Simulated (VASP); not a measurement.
# BaO2: single point with PBE

The system is BaO2.

```
Ba O
1.0
    -1.91734    1.91734    3.46183
     1.91734   -1.91734    3.46183
     1.91734    1.91734   -3.46183
Ba O
1 2
Cartesian
  0.0000 0.0000 0.0000
  0.0000 0.0000 2.7160
  0.0000 0.0000 4.2076
```

* Program: VASP 6.6.1
* Task: single point
* Functional: PBE
* Potentials or basis: VASP PAW PBE potentials, release 64 (Ba_sv, O)
* Cutoff: 520 eV
* k mesh: 10 × 10 × 10
* Occupations: gaussian, width 0.02 eV
* Spin: no spin polarisation
* Dipole correction: no
* Further INCAR settings: ALGO = Fast; EDIFF = 1e-06; NBANDS = 18

- Pressure: 1.9 GPa
- Largest force: 0.215 eV/Å
- Band gap on the k mesh: 2.21 eV, direct

Forces on the atoms (eV/Å):
```
Ba   0.000  0.000  0.000
O    0.000  0.000 -0.215
O    0.000  0.000  0.215
```

Stress tensor (GPa, compression positive):
```
1.74 0.00 0.00
0.00 1.74 0.00
0.00 0.00 2.29
```

Levels at points of the mesh, in eV from the valence-band top:
```
           k point  band 9  band 10  band 11  band 12  band 13  band 14
(0.00, 0.00, 0.00)   -3.41    -1.07    -1.07     3.27     4.56     5.00
(0.50, 0.00, 0.00)   -4.46    -0.42    -0.29     3.02     4.92     5.88
(0.50, 0.50, 0.00)   -3.10    -2.14    -0.26     4.71     6.18     6.42
(0.50, 0.50, 0.50)   -3.44     0.00     0.00     2.21     4.16     5.74
```

Run time: 3.3 min on 1 thread of Intel(R) Xeon(R) Platinum 8488C (Sapphire Rapids) (shared host), peak memory 0.27 GiB.

Caveat: spin-orbit coupling is left out, which moves the levels of the heavy elements. As with any semilocal functional, this PBE gap is likely too small.
